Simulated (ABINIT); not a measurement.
Runs of ABINIT 10.8.3 (patched build) on Li2O. The structure is cubic, space group Fm-3m (No. 225). Conventional cell: a = 4.654 Å, b = 4.654 Å, c = 4.654 Å, α = 90.00°, β = 90.00°, γ = 90.00°. Around O (site symmetry m-3m) lie 8 Li at 2.02 Å. Li (site symmetry -43m) has 4 O at 2.02 Å as nearest neighbours. The cell comes from a database or a generator and needn't be the stable form of this composition.

| task | level | potentials or basis | k mesh | cutoff (eV) | fine-grid cutoff | dispersion computed by | mesh quality | gap on the mesh (eV) | pressure (GPa) | V0 of scaled cells (Å³/atom) | B0 (GPa) |
| --- | --- | --- | --- | --- | --- | --- | --- | --- | --- | --- | --- |
| single point | PBEsol | JTH PAW PBE v2.0 | 13 × 13 × 13 | 626 | 1224.51 eV | - | not flagged | 4.83 | -4.0 | - | - |
| equation of state | PBEsol | JTH PAW PBE v2.0 | 10 × 10 × 10 | 490 | 979.61 eV | - | not flagged | - | - | 8.06 | (a) |
| equation of state | revPBE | JTH PAW PBE v2.0 | 10 × 10 × 10 | 626 | 1224.51 eV | - | not flagged | - | - | 8.61 | 73 |
| equation of state | RPBE+D3 | JTH PAW PBE v2.0 | 10 × 10 × 10 | 626 | 1224.51 eV | simple-dftd3 1.7.0 | not flagged | - | - | 8.09 | 76 |
| band structure | PBEsol | PseudoDojo NC SR PBEsol v0.4.1 standard | 10 × 10 × 10 | 1143 | - | - | not flagged | 4.81 | -3.8 | - | - |
| single point | LDA | JTH PAW LDA v2.0 | 4 × 4 × 4 | 626 | 1224.51 eV | - | coarse | (c) | (b) | - | - |
| equation of state | RPBE | JTH PAW PBE v2.0 | 10 × 10 × 10 | 626 | 1224.51 eV | - | not flagged | - | - | 8.67 | 72 |

Alike in all rows: no spin polarisation; cell as given; smearing fermi-dirac 0.05 eV.

Question: Estimate the missing entries.

Answer: (a) 83; (b) -8.0; (c) 4.75.

Caveats: some runs use coarse meshes; the PAW data sets were made with another functional, which shifts forces and pressure a little (some runs); pressures at fixed basis lie under the slope of the energies (some runs); an odd mesh through Γ misses points on the zone boundary, where band edges often lie (some runs).

Runs at the PBE level aren't shown here.

Wall times with 3 atoms in the input: LDA single point, 3.5 s; PBEsol single point, 37 s; PBEsol equation of state, 90 s; PBEsol band structure, 91 s; revPBE equation of state, 94 s; RPBE equation of state, 95 s; RPBE+D3 equation of state, 2.1 min. They ran on one thread of Arm Neoverse V1. This isn't a like-for-like benchmark. The hosts were shared with other jobs, which can slow a run.
